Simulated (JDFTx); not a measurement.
Mo2C:

```
Mo C
1.0
     3.05605    0.00000    0.00000
    -1.52802    2.64662    0.00000
     0.00000    0.00000    4.63896
Mo C
2 1
Direct
  0.66667 0.33333 0.75023
  0.33333 0.66667 0.24977
  0.00000 0.00000 0.50000
```

The cell comes from a database or a generator and needn't be the stable form of this composition.

| Item | Value |
| --- | --- |
| Program | JDFTx 1.7.0 (patched build) |
| Task | single point |
| Functional | PBEsol |
| Potentials or basis | PseudoDojo-SR-PBEsol-0.4.1-standard with smoothed tails |
| Cutoff | 1116 eV |
| Density cutoff | 8925 eV |
| k mesh | 10 × 10 × 6 |
| Occupations | fermi-dirac, width 0.05 eV |
| Spin | no spin polarisation |

On this cell: pressure -5.3 GPa; largest force 0.082 eV/Å; band gap on the k mesh none (metal or under the smearing width).

The same run follows on a disturbed copy (atoms moved at random, drawn with an rms of 0.05 Å):

```
CELL_PARAMETERS angstrom
3.05605 0.00000 0.00000
-1.52802 2.64662 0.00000
0.00000 0.00000 4.63896
ATOMIC_POSITIONS crystal
Mo 0.66399 0.32570 0.75906
Mo 0.33366 0.67430 0.24606
C 0.01016 0.01320 0.50049
```

Problem. What does the disturbed cell give?

Solution. The energy (extrapolated to zero smearing) moves by +14.3 meV/atom; pressure -7.3 GPa; largest force 1.040 eV/Å; band gap on the k mesh none (metal or under the smearing width).

Forces on the atoms (eV/Å):
```
Mo   0.030  0.431 -0.946
Mo   0.174  0.020  0.823
C   -0.205 -0.451  0.123
```

Stress tensor (GPa, compression positive):
```
-7.93 -0.16 -0.42
-0.16 -8.62  1.12
-0.42  1.12 -5.49
```

Of two timed runs behind this (PBEsol single point; inputs of 3 atoms), the shorter needed 3 min of wall time and the longer 13 min, on one thread of Arm Neoverse V2. Launch command: `jdftx -c 1 -i Mo2C.in -o Mo2C.out`. The hosts were shared with other jobs, which can slow a run.
